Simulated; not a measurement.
**CdS: the effect of functional**

The system is CdS.

```
Cd S
1.0
     4.20358    0.00000    0.00000
    -2.10179    3.64041    0.00000
     0.00000    0.00000    5.72573
Cd S
1 1
Direct
  0.00000 0.00000 0.44269
  0.66667 0.33333 0.43431
```

Measurements of this composition are mostly on another form, of space group No. 186.

The cell isn't the ideal one: volume scaled by 0.96.

Alike in all runs:

* Program: an electronic-structure code
* Task: single point
* Potentials or basis: all-electron LAPW, scalar-relativistic
* Basis error allowed: 0.001 eV/atom
* k mesh: 7 × 7 × 5
* Occupations: fermi-dirac, width 0.05 eV
* Spin: no spin polarisation

One run gave: gap on the mesh 1.98 eV; pressure 0.4 GPa. Which functional did it use?
A. r2SCAN
B. PBEsol
C. LDA

A.

| functional | cutoff | gap on the mesh (eV) | pressure (GPa) |
| --- | --- | --- | --- |
| LDA | 271 eV (chosen from the basis error) | 1.33 | -1.4 |
| PBEsol | 271 eV (chosen from the basis error) | 1.49 | -0.4 |
| r2SCAN | 270 eV (chosen from the basis error) | 1.98 | 0.4 |

Caveats: an odd mesh through Γ misses points on the zone boundary, where band edges often lie.

Wall time of the runs with 2 atoms in the input: LDA single point, 40 s; PBEsol single point, 41 s; r2SCAN single point, 50 s. They ran on one thread of Arm Neoverse N1. Each time covers all that its run computed. The hosts were shared, so the times are rough. The program was a development build.
